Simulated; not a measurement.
**Optical constants of AlGaN2**

Computed with DFT PBE, scalar-relativistic, plane waves, PAW. Settings: 420 eV plane-wave cutoff, Γ-centred 8×8×6 mesh, Gaussian smearing of 0.01 eV. No spin polarisation.

Relaxed structure:
```
Al Ga N
1.0
     3.16827    0.00000    0.00000
     0.00000    3.16827    0.00000
     0.00000    0.00000    4.46314
Al Ga N
1 1 2
Direct
  0.50000 0.50000 0.50000
  0.00000 0.00000 0.00000
  0.50000 0.00000 0.73827
  0.00000 0.50000 0.26173
```

Independent-particle response (no local fields, no excitons) on a 12×12×8 mesh, broadened by 0.1 eV. Light polarised along y.

(1) Tabulate ε₁ and ε₂ against photon energy.

(2) Where is the highest local maximum of ε₂ between 0.3 and 12 eV?

(3) How do the static value and the gaps compare?

Results:

(1)
```tsv
E (eV)	ε₁	ε₂
0.3	5.41	0.00
0.6	5.44	0.00
0.9	5.48	0.00
1.2	5.55	0.00
1.5	5.64	0.00
1.8	5.77	0.00
2.1	5.95	0.00
2.4	6.23	0.00
2.7	6.82	0.33
3.0	6.74	0.87
3.3	6.67	1.08
3.6	6.70	1.23
3.9	6.79	1.40
4.2	6.90	1.56
4.5	7.08	1.72
4.8	7.36	1.89
5.1	7.83	2.11
5.4	8.77	2.47
5.7	10.08	4.66
6.0	8.37	7.30
6.3	6.58	8.14
6.6	5.00	7.75
6.9	4.04	7.79
7.2	2.85	7.06
7.5	2.71	6.68
7.8	1.61	6.21
8.1	1.47	5.50
8.4	1.66	4.16
8.7	3.20	4.37
9.0	3.36	6.03
9.3	2.12	6.34
9.6	1.36	6.28
9.9	0.85	6.09
10.2	-0.12	5.61
10.5	-0.05	4.29
10.8	1.15	4.18
11.1	1.73	5.07
11.4	0.67	6.66
11.7	-0.54	5.98
12.0	-1.80	6.78
```

(2) At 6.4 eV, where ε₂ = 8.2.

(3) ε₁(0) = 5.40; on the self-consistent k mesh the Kohn–Sham gap is 2.65 eV and the least direct gap 2.65 eV.

Cost: 1 run of about 0.71 core-minutes, on Intel Xeon Platinum 8375C (Ice Lake) (shared hosts).